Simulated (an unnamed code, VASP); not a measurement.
# CsH: VASP beside the unnamed code

```
CELL_PARAMETERS angstrom
0.00000 3.21650 3.21650
3.21650 0.00000 3.21650
3.21650 3.21650 0.00000
ATOMIC_POSITIONS crystal
Cs 0.00000 0.00000 0.00000
H 0.50000 0.50000 0.50000
```

Alike in both runs: task relaxation of cell and atoms; functional PBE; k mesh 8 × 8 × 8; no spin polarisation.

|  | VASP | unnamed code |
| --- | --- | --- |
| version | VASP 6.6.1 | unnamed code |
| potentials or method | VASP PAW PBE potentials, release 64 (Cs_sv, H) | scalar-relativistic, plane waves, PAW |
| plane-wave cutoff (eV) | 600 | 420 |
| occupations | gaussian, width 0.01 eV | fixed |
| valence electrons in the cell | 10 | 10 |

|  | VASP | unnamed code | unnamed code less VASP |
| --- | --- | --- | --- |
| gap on the k mesh at the Fermi level, each at its own relaxed structure (eV) | 2.35 | 2.36 | +0.011 |
| relaxed volume (Å³/atom) | 33.42 | 33.28 | -0.138 |
| relaxed cell length with the largest relative difference (Å) | 4.555 | 4.549 | -0.0063 |

Caveats: spin-orbit coupling is left out, which moves the levels of the heavy elements. Zero-point motion and thermal expansion aren't in these numbers. A k mesh can miss the band edges.
